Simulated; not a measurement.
**YAlSi: pressure against volume**

YAlSi, Cmcm, a = 3.976 Å, b = 10.198 Å, c = 5.671 Å. The structure is a COD entry; whether it is the stable form wasn't checked. The program: PBEsol, PAW, 420 eV, Γ-centred 10×10×6 mesh on 6 atoms, Gaussian smearing 0.10 eV; no spin polarisation. Shape and atoms are relaxed at each volume; pressure is positive in compression.

```tsv
V (Å³/atom)	P (GPa)
16.863	?
17.438	10.75
18.013	6.59
18.588	3.03
19.163	-0.02
19.738	-2.64
20.312	-4.87
21.079	-7.36
```

Task: Take V0 = 19.163 Å³/atom, count pressures from its P0 = -0.02 GPa, fit the third-order Birch–Murnaghan form to the other rows, and predict the missing pressure.

Result: With the Eulerian strain f = ½[(V0/V)^(2/3) − 1] and y = (P − P0)/[3f(1 + 2f)^(5/2)], the form is the line y = B0 + 1.5 B0 (B0′ − 4) f. Rows (f, y): 0.03245, 94.5; 0.02106, 94.4; 0.01026, 94.2; -0.00976, 94.0; -0.01904, 93.6; -0.03078, 93.2. Means f = 0.0006983, y = 93.983; Σ(Δf)² = 0.003004, ΣΔfΔy = 0.05901; the slope is their ratio. y = 93.97 + 19.64 f GPa, so B0 = 94.0 GPa and B0′ = 4 + 2 × (19.64)/(3 × 93.97) = 4.14. At V = 16.863, f = 0.04449, y = 94.84 and P = 15.65 GPa. The run gave 15.61 GPa, so the fit is 0.04 GPa too high, a small miss on the scale of the series.

Wall times with 6 atoms in the input, where recorded: PBEsol cell relaxation, 25 s on one thread of AMD EPYC 9R45 (Zen 5); PBEsol fixed-volume relaxation (7 runs), 76 to 96 s each on one thread of Arm Neoverse V1. This isn't a like-for-like benchmark. The hosts were shared, and the program was a development build.
